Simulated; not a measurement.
Here is a calculation.

input.yaml

```yaml
crystal:
  lattice:
    - [1.370260657, 0.7911203592, 4.4762400203]
    - [-1.370260657, 0.7911203592, 4.4762400203]
    - [0.0, -1.5822407183, 4.4762400203]
  atoms:
    - { symbol: Pt, position: [0.0, 0.0, 0.0] }
    - { symbol: Rh, position: [0.5, 0.5, 0.5] }
kpoints:
  mp_grid: { grid: [11, 11, 11] }
  band_path:
    path:
      - [0.0, 0.0, 0.0]
      - [0.5, 0.0, 0.0]
      - [0.5, 0.1874908094, -0.1874908094]
    npoints: 12
scf:
  occupations: { method: fermi_dirac, width: 0.05 }
hamiltonian:
  xc: pbesol
  pseudopotentials: { kind: all_electron, lapw: { basis_error: 0.001 } }
output:
  forces: true
  stress: true
  eigenvalues: true
```

Potentials or basis: all-electron LAPW, scalar-relativistic.

Run with:

```sh
$ dft run input.yaml --threads 1 --pin off --max-ram 3072MiB --backend cpu --events-out ev --progress --plain --runs-dir out
```

Predict the pressure.

-5.4 GPa.

What does it give for the band gap along the path?

None (metal or under the smearing width).

Stress tensor (GPa, compression positive):
```
-5.25  0.00  0.00
 0.00 -5.25  0.00
 0.00  0.00 -5.66
```

Caveat: spin-orbit coupling is left out, which moves the levels of the heavy elements.

Time and hardware: the PBEsol band structure behind this (2 atoms in its input) took 2.2 min of wall time on one thread of Intel Xeon at 2.5 GHz (Skylake/Cascade Lake), with a peak memory of 0.72 GiB. The host was shared, and the program was a development build.
